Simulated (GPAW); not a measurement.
Crystal: LiO.

```
CELL_PARAMETERS angstrom
2.67161 0.00000 0.00000
0.00000 2.67161 0.00000
0.00000 0.00000 2.13188
ATOMIC_POSITIONS crystal
O 0.50000 0.50000 0.50000
Li 0.00000 0.00000 0.00000
```

The cell comes from a database or a generator and needn't be the stable form of this composition.

Base run:

```yaml
Program: GPAW 26.7.0
Functional: RPBE
Potentials_or_basis: the program's PAW data sets (release 1.2.1) made for this functional
Cutoff: 800 eV
Basis: pw
k_mesh: 10 × 10 × 12
Occupations: fermi-dirac, width 0.05 eV
Spin: no spin polarisation
```

Its results: pressure 4.2 GPa.

Q: The run is repeated on the same cell with these changes: functional from RPBE to r2SCAN; potentials or basis from the program's PAW data sets (release 1.2.1) made for this functional to GPAW PAW data sets (gpaw-data 1.2.1). What comes out?

A: Pressure -3.8 GPa.

Caveats: an odd number of electrons without spin polarisation forces a metal; a magnetic or distorted state may lie lower; the PAW data sets were made with another functional, which shifts forces and pressure a little (some runs).

Wall-clock times with 2 atoms in the input: RPBE band structure, 16 s; r2SCAN band structure, 40 s. They ran on one thread of Intel Xeon 6975P-C (Granite Rapids). The times give a sense of scale, and aren't a controlled comparison. The hosts were shared, so the times are rough.
